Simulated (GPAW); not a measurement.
A calculation with GPAW 26.7.0 of TiNi (ASE script, structure typed inline):

The input run.py:

```python
from ase import Atoms
from ase.dft.bandgap import bandgap
from ase.io import write
from ase.units import Bohr, GPa
from gpaw import GPAW, PW
from gpaw.elf import elf_from_dft_calculation

atoms = Atoms(['Ni', 'Ti'],
              cell=[[2.98806613, 0.0, 0.0],
                    [0.0, 2.98806613, 0.0],
                    [0.0, 0.0, 2.98806613]],
              scaled_positions=[[0.0, 0.0, 0.0],
                                [0.5, 0.5, 0.5]],
              pbc=True)
atoms.set_initial_magnetic_moments([1.0, 1.0])

calc = GPAW(mode=PW(600),
            xc='PBE',
            kpts={'size': (9, 9, 9), 'gamma': True},
            occupations={'name': 'fermi-dirac', 'width': 0.05},
            nbands=27,
            convergence={'density': 1e-05, 'energy': 1e-05},
            maxiter=150,
            txt='gpaw.txt')
atoms.calc = calc
energy = atoms.get_potential_energy()
forces = atoms.get_forces()
stress = atoms.get_stress()
calc.write('gs.gpw')
write('result.traj', atoms)
print(f'Energy: {energy:.6f} eV')
print('Forces (eV/A):')
print(forces.round(4))
print('Stress (GPa):', (stress / GPa).round(3))
print('Moments:', calc.get_magnetic_moments().round(3))
print('Fermi level:', round(calc.get_fermi_level(), 4), 'eV')
print(f'Gap: {bandgap(calc)[0]:.4f} eV, direct: {bandgap(calc, direct=True)[0]:.4f} eV')

# fields on the real-space grid
write('density.cube', atoms, data=calc.get_pseudo_density() * Bohr**3)
write('potential.cube', atoms, data=calc.get_electrostatic_potential())
write('spin.cube', atoms, data=(calc.get_pseudo_density(spin=0) - calc.get_pseudo_density(spin=1)) * Bohr**3)
write('elf.cube', atoms, data=elf_from_dft_calculation(calc).data)
```

Potentials or basis: GPAW PAW data sets (gpaw-data 1.2.1), pw.

The run is started by

```sh
$ OMP_NUM_THREADS=1 python run.py
```

The cell comes from a database or a generator and needn't be the stable form of this composition.

Q: Write the same calculation in another form: cli, structure from a POSCAR.

A: As run:

Contents of POSCAR:

```
TiNi
1.0
    2.9880661300      0.0000000000      0.0000000000
    0.0000000000      2.9880661300      0.0000000000
    0.0000000000      0.0000000000      2.9880661300
Ni Ti
1 1
Direct
    0.0000000000      0.0000000000      0.0000000000
    0.5000000000      0.5000000000      0.5000000000
```

Potentials or basis: GPAW PAW data sets (gpaw-data 1.2.1), pw.

Run with:

```console
$ OMP_NUM_THREADS=1 gpaw run POSCAR -p 'mode=PW(600),xc=PBE,kpts={size:(9,9,9),gamma:True},occupations={name:fermi-dirac,width:0.05},nbands=27,convergence={density:1e-05,energy:1e-05},maxiter=150,txt=gpaw.txt' --properties efsMm -w gs.gpw --modify 'atoms.set_initial_magnetic_moments([1.0, 1.0])'
```

Both were run:

|  | ASE script, structure typed inline | cli, structure from a POSCAR |
| --- | --- | --- |
| Pressure | 4.0 GPa | 4.0 GPa |
| Band gap on the k mesh | none (metal or under the smearing width) | none (metal or under the smearing width) |
| Net moment | 0.00 μB per cell | 0.00 μB per cell |

Keys that steer only the numerical path or the files written may differ.

Caveat: the stock nickel data set gives pressures a few GPa off other programs.

Of two timed runs behind this (PBE single point; inputs of 2 atoms), the shorter took 70 s of wall time and the longer 91 s, on one thread of AMD EPYC 7R43 (Zen 3) or Intel Xeon Platinum 8259CL (Skylake/Cascade Lake). The hosts were shared, so the times are rough.
